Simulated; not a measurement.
Crystal: Ni3Pt.

```xyz
4
Lattice="3.6246 0.0000 0.0000 0.0000 3.6246 0.0000 0.0000 0.0000 3.6246" Properties=species:S:1:pos:R:3 pbc="T T T"
Pt    0.0000    0.0000    0.0000
Ni    1.8123    1.8123    0.0000
Ni    0.0000    1.8123    1.8123
Ni    1.8123    0.0000    1.8123
```

The cell comes from a database or a generator and needn't be the stable form of this composition.

Base run:

- Program: an electronic-structure code
- Functional: PBEsol
- Potentials or basis: all-electron LAPW, scalar-relativistic
- Cutoff: 285 eV (chosen from the basis error)
- Basis error allowed: 0.002 eV/atom
- k mesh: 7 × 7 × 7
- Occupations: fermi-dirac, width 0.05 eV
- Spin: no spin polarisation

Its results: band gap on the k mesh none (metal or under the smearing width); pressure -6.6 GPa.

Problem. The run is repeated on the same cell with these changes: spin from no spin polarisation to collinear spin, ferrimagnetic start. What comes out?

Solution. Band gap on the k mesh none (metal or under the smearing width); pressure -5.0 GPa; net moment 2.08 μB per cell; site moments Pt +0.29; Ni +0.62 μB.

Caveats: the starting moments weren't kept (some runs).

Run times: of two timed runs behind this (PBEsol single point; inputs of 4 atoms), the shorter needed 7.5 s of wall time and the longer 36 s, on 4 threads of Arm Neoverse V1. Launch command: `dft run input.yaml --threads 4 --pin off --max-ram 12288MiB --backend cpu --events-out ev --progress --plain --runs-dir out`. The hosts were shared, and the program was a development build.
